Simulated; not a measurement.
Crystal: ScAs.

```
CELL_PARAMETERS angstrom
0.00000 2.73200 2.73200
2.73200 0.00000 2.73200
2.73200 2.73200 0.00000
ATOMIC_POSITIONS crystal
As 0.50000 0.50000 0.50000
Sc 0.00000 0.00000 0.00000
```

- Program: an electronic-structure code
- Task: relaxation of cell and atoms
- Functional: RPBE
- Dispersion: D3(BJ)
- Potentials or basis: built-in PAW
- Cutoff: 420 eV (not typed: the program's choice for these potentials)
- k mesh: 8 × 8 × 8
- Occupations: fermi-dirac, width 0.05 eV
- Spin: no spin polarisation

At the start: volume 20.39 Å³/atom.

Q: Where does the relaxation end?

A: It ends after 6 steps and the volume is 16.41 Å³/atom (-19.5 %); space group Fm-3m (No. 225, to 0.05 Å).

The path:
| step | energy change (eV) | largest force (eV/Å) | volume (Å³) |
| --- | --- | --- | --- |
| 1 | 0.0000 | 0.0000 | 40.78 |
| 2 | -0.5009 | 0.0000 | 35.10 |
| 3 | -0.5517 | 0.0000 | 32.02 |
| 4 | -0.5598 | 0.0000 | 32.90 |
| 5 | -0.5599 | 0.0000 | 32.82 |
| 6 | -0.5583 | 0.0000 | 32.82 |

Final structure:
```xyz
2
Lattice="0.0000 2.5412 2.5412 2.5412 0.0000 2.5412 2.5412 2.5412 0.0000" Properties=species:S:1:pos:R:3 pbc="T T T"
As    2.5412    2.5412    2.5412
Sc    0.0000    0.0000    0.0000
```

Caveat: the volume moved by over 15 %; the plane-wave basis is chosen anew once the cell has moved, so the energies of steps on either side of that aren't comparable; the volume moved by -20 % from the deposited cell, more than functionals usually miss; pairwise dispersion overbinds metals, which lowers pressure and volume; the PAW data sets come from PBE, with cores solved anew for the run's functional, which leaves a small shift of forces and pressure.

Timing: the RPBE+D3(BJ) cell relaxation behind this (2 atoms in its input) took 1.9 s of wall time on 2 threads of AMD EPYC 9R45 (Zen 5), with a peak memory of 0.4 GiB. Launch command: `dft run input.yaml --threads 2 --pin off --max-ram 5632MiB --backend cpu --events-out ev --progress --plain --runs-dir out`. The host was shared, so the time is rough. The program was a development build.
